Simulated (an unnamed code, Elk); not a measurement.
# Band table of Au

```
Au
1.0
     2.90000    0.00000    0.00000
    -1.45000    2.51147    0.00000
     0.00000    0.00000    4.88000
Au
2
Direct
  0.33333 0.66667 0.75000
  0.66667 0.33333 0.25000
```

Atom numbers follow the list: Au1, Au2.

The cell is COD entry 1545302, as deposited and not checked against the literature; nothing was relaxed.

No spin–orbit coupling, which matters for the heavy atoms here.

The calculation used Elk 11.2.3 with local patches, DFT, PBE, all-electron APW+lo, Dirac cores, scalar-relativistic bands.

Sampling and basis: a Γ-centred 11×11×6 k mesh, Fermi–Dirac smearing of 0.0816 eV, R·Kmax = 8 on the mean sphere radius, lmax = 10, no spin polarisation; the unnamed code's LAPW agrees with Elk's plain run of this crystal in finding no gap (where the two part, Elk's levels and gaps are left out).

Path points, in fractions of the reciprocal vectors: Γ (0.000, 0.000, 0.000), M (0.500, 0.000, 0.000), K (0.333, 0.333, 0.000), A (0.000, 0.000, 0.500), L (0.500, 0.000, 0.500), H (0.333, 0.333, 0.500). Levels in eV from the Fermi level; bands 21 to 36, counted from the lowest band of the run. The gap is zero.

```
# k(1/Å) point b21 b22 b23 b24 b25 b26 b27 b28 b29 b30 b31 b32 b33 b34 b35 b36
0.000 Γ -9.42 -7.01 -4.62 -4.34 -4.34 -4.05 -4.05 -3.38 -3.38 -2.12 -2.12 -0.96 2.49 14.61 15.62 16.69
0.250 - -9.11 -6.77 -4.72 -4.27 -4.14 -4.13 -3.86 -3.63 -3.50 -2.96 -2.07 0.28 2.49 14.47 15.94 16.03
0.500 - -8.27 -6.23 -4.89 -4.47 -4.43 -3.78 -3.76 -3.58 -3.50 -3.34 -1.98 2.17 2.56 11.44 14.52 16.22
0.751 - -7.21 -6.13 -5.28 -4.60 -4.40 -4.04 -3.84 -2.93 -2.80 -2.62 -1.92 2.90 4.20 7.69 12.43 13.89
1.001 - -6.61 -6.36 -5.80 -4.23 -4.18 -4.08 -3.78 -2.09 -1.94 -1.90 -1.45 3.94 4.18 6.13 9.83 10.87
1.251 M -6.49 -6.47 -5.97 -4.31 -4.16 -3.91 -3.50 -1.90 -1.80 -1.63 0.40 1.53 5.66 7.10 7.16 10.27
1.431 - -6.35 -6.33 -5.95 -4.35 -4.18 -3.88 -3.69 -1.96 -1.84 -1.81 0.67 1.61 5.93 6.89 7.41 9.80
1.612 - -5.98 -5.96 -5.89 -4.46 -4.24 -4.13 -3.79 -2.16 -2.12 -1.96 1.29 1.75 6.10 6.72 8.12 9.17
1.793 - -5.84 -5.54 -5.52 -4.60 -4.53 -4.34 -3.65 -2.44 -2.25 -2.14 1.93 2.03 4.77 7.94 9.11 9.15
1.973 K -5.83 -5.32 -5.32 -4.82 -4.47 -4.47 -3.55 -2.37 -2.37 -2.30 2.30 2.30 3.85 9.41 9.57 9.57
2.214 - -5.80 -5.61 -5.32 -4.91 -4.59 -4.21 -3.73 -2.76 -2.24 -1.97 0.72 3.46 5.08 6.67 8.38 10.93
2.455 - -6.12 -5.59 -5.41 -5.29 -4.54 -4.12 -3.88 -3.20 -2.13 -2.02 -0.95 3.83 6.19 6.44 7.36 13.13
2.695 - -7.21 -5.65 -5.25 -5.10 -4.42 -4.30 -3.64 -3.58 -2.71 -2.31 -2.05 2.88 4.05 9.32 10.11 15.01
2.936 - -8.34 -6.21 -4.98 -4.35 -4.33 -4.01 -3.93 -3.57 -3.33 -3.29 -2.02 2.03 2.55 12.63 12.87 16.67
3.177 - -9.14 -6.78 -4.71 -4.26 -4.15 -4.14 -3.87 -3.55 -3.55 -2.91 -2.08 0.22 2.49 14.61 15.71 16.00
3.418 Γ -9.42 -7.01 -4.62 -4.34 -4.34 -4.05 -4.05 -3.38 -3.38 -2.12 -2.12 -0.96 2.49 14.61 15.62 16.69
3.632 - -9.20 -7.03 -4.67 -4.38 -4.38 -4.11 -4.11 -3.23 -3.23 -2.20 -2.15 -2.15 4.17 14.11 15.85 16.23
3.847 - -8.59 -7.20 -4.74 -4.42 -4.42 -4.25 -4.25 -3.78 -2.89 -2.89 -2.28 -2.28 7.14 13.00 15.12 15.41
4.061 A -7.78 -7.78 -4.60 -4.60 -4.37 -4.37 -4.37 -4.37 -2.54 -2.54 -2.54 -2.54 10.34 10.34 14.87 14.87
4.270 - -7.58 -7.58 -4.76 -4.76 -4.37 -4.37 -4.25 -4.25 -2.56 -2.56 -2.46 -2.46 10.47 10.47 14.98 14.98
4.478 - -7.04 -7.04 -5.03 -5.03 -4.43 -4.43 -3.92 -3.92 -2.59 -2.59 -2.24 -2.24 10.75 10.75 14.07 14.07
4.687 - -6.54 -6.54 -5.22 -5.22 -4.26 -4.26 -3.52 -3.52 -2.56 -2.56 -1.94 -1.94 10.38 10.38 12.34 12.34
4.895 - -6.46 -6.46 -5.39 -5.39 -3.39 -3.39 -3.30 -3.30 -2.27 -2.27 -1.49 -1.49 7.96 7.96 12.45 12.45
5.104 - -6.57 -6.57 -5.54 -5.53 -3.27 -3.27 -2.54 -2.54 -1.88 -1.88 -0.48 -0.48 5.33 5.33 12.86 12.86
5.312 L -6.62 -6.62 -5.59 -5.59 -3.27 -3.27 -2.32 -2.32 -1.70 -1.70 0.56 0.56 3.80 3.80 13.04 13.04
5.493 - -6.49 -6.49 -5.52 -5.52 -3.48 -3.48 -2.41 -2.41 -1.91 -1.91 1.09 1.09 3.83 3.83 12.07 12.07
5.673 - -6.17 -6.17 -5.30 -5.30 -3.93 -3.93 -2.89 -2.89 -1.98 -1.98 2.19 2.19 3.96 3.96 9.89 9.89
5.854 - -5.80 -5.80 -5.04 -5.04 -4.31 -4.31 -3.35 -3.35 -2.02 -2.02 3.39 3.39 4.26 4.26 7.73 7.73
6.034 H -5.62 -5.62 -5.02 -5.02 -4.36 -4.36 -3.53 -3.53 -2.06 -2.06 4.13 4.13 4.56 4.56 6.43 6.43
6.275 - -5.82 -5.82 -4.96 -4.96 -4.35 -4.35 -3.54 -3.54 -1.93 -1.93 2.16 2.16 5.66 5.66 7.90 7.90
6.516 - -6.00 -6.00 -4.98 -4.98 -4.46 -4.46 -3.57 -3.57 -1.85 -1.85 -0.14 -0.14 7.79 7.79 10.05 10.05
6.757 - -6.19 -6.19 -5.11 -5.11 -4.70 -4.70 -3.44 -3.44 -2.20 -2.20 -1.64 -1.64 10.29 10.29 11.97 11.97
6.997 - -6.83 -6.83 -5.10 -5.10 -4.54 -4.54 -3.75 -3.75 -2.59 -2.59 -2.14 -2.14 10.86 10.86 14.15 14.15
7.238 - -7.51 -7.51 -4.80 -4.80 -4.38 -4.38 -4.21 -4.21 -2.57 -2.57 -2.43 -2.43 10.51 10.51 15.00 15.00
7.479 A -7.78 -7.78 -4.60 -4.60 -4.37 -4.37 -4.37 -4.37 -2.54 -2.54 -2.54 -2.54 10.34 10.34 14.87 14.87
```

Wall times with 2 atoms in the input: unnamed code, 69 s, on one thread (processor not recorded). The unnamed code was a development build.
